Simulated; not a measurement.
**ThCu2P2**

**What was measured.** A cell as deposited of trigonal ThCu2P2 (space group P-3m1), temperature not stated, from the Crystallography Open Database (1979), has a, c = 4.028, 6.469 Å and 18.18 Å³/atom.

Method: PBE, scalar-relativistic; no spin polarisation; PAW, 420 eV, 8×8×6 k-mesh, Gaussian smearing of 0.05 eV; PAW files: the program's generated set soft_2.

```
Th Cu P
1.0
     4.02224    0.00000    0.00000
    -2.01112    3.48336    0.00000
     0.00000    0.00000    6.49078
Th Cu P
1 2 2
Cartesian
  0.0000 0.0000 0.0000
  0.0000 2.3222 4.1447
  2.0111 1.1611 2.3461
  0.0000 2.3222 1.7389
  2.0111 1.1611 4.7519
```

The chain of runs began from a cell as deposited in COD, expanded in volume.

The cell above was scaled in volume, and shape and atoms were relaxed at each volume within its symmetry. Energies are counted from the cell above.

Cell and atoms are those of this level's equilibrium.

```tsv
V (Å³/atom)	ΔE (meV/atom)	P from the stress (GPa)
17.188	21.57	7.24
17.461	11.14	5.05
17.825	2.73	2.40
18.188	0.00	0.03
18.552	2.39	-2.09
18.916	9.34	-4.00
19.462	27.28	-6.47
20.007	52.97	-8.56
```

Problem. Do the energies and the pressures agree? Compare −ΔE/ΔV between neighbouring points (1 meV/Å³ = 0.1602 GPa) with the mean of their pressures.

Solution. 
```csv
interval (Å³/atom),−ΔE/ΔV (GPa),mean P (GPa)
17.19 to 17.46,6.1,6.1
17.46 to 17.82,3.7,3.7
17.82 to 18.19,1.2,1.2
18.19 to 18.55,-1.1,-1.0
18.55 to 18.92,-3.1,-3.0
18.92 to 19.46,-5.3,-5.2
19.46 to 20.01,-7.5,-7.5
```
They differ by 0.03 GPa at most.

Problem. What do the two routes give for V0, B0 and B0′?

Solution. A third-order Birch–Murnaghan fit of the energies: V0 = 18.19 Å³/atom, B0 = 112 GPa, B0′ = 4.6. A polynomial of P in ln V, with B = −dP/d ln V at P = 0: V0 = 18.19 Å³/atom, B0 = 112 GPa, B0′ = 4.6.

Gaps on the mesh from the smallest volume to the largest (eV): metal, 0.02, 0.07, 0.11, 0.15, 0.19, 0.25, 0.31.

B0·V0 = 112.0 GPa × 18.19 Å³ = 12.72 eV/atom sets the scale: near the minimum ΔE ≈ ½ B0 V0 x², with x = V/V0 − 1, and a pressure of 1.1 GPa squeezes the volume by about 1 %. At the ends of the curve: x = −5.5 % predicts 19.4 meV/atom and the run gives 21.6; x = +10.0 % predicts 63.2 meV/atom and the run gives 53.0. The curve is steeper than the parabola on the compressed side and flatter on the expanded side: the bulk modulus rises with pressure.

**Against experiment.** PBE gives 4.022, 6.491 Å and 18.19 Å³/atom, +0.1 % in volume (+0.0 % in length) from the database's cell. Agreement this close is partly luck: the calculation is for a static lattice, the crystal has zero-point motion and thermal expansion, roughly 0.6 to 1.5 % in volume at 300 K (room temperature assumed) by Grüneisen's rule, γ·3k_BT/(B0·V0) with γ of 1 to 2.5.

Scalar-relativistic only: spin–orbit splittings of the heavy atoms' levels are missing.

Wall-clock times with 5 atoms in the input, where recorded: PBE fixed-volume relaxation (7 runs), 7.4 to 11 s each; PBE single point, 21 s. They ran on 4 threads of Arm Neoverse V2. Launch command: `dft run input.yaml --threads 4 --pin off --max-ram 6144MiB --backend cpu --events-out ev --progress --plain --runs-dir out`. The times give a sense of scale, and aren't a controlled comparison. The hosts were shared with other jobs. The program was a development build.
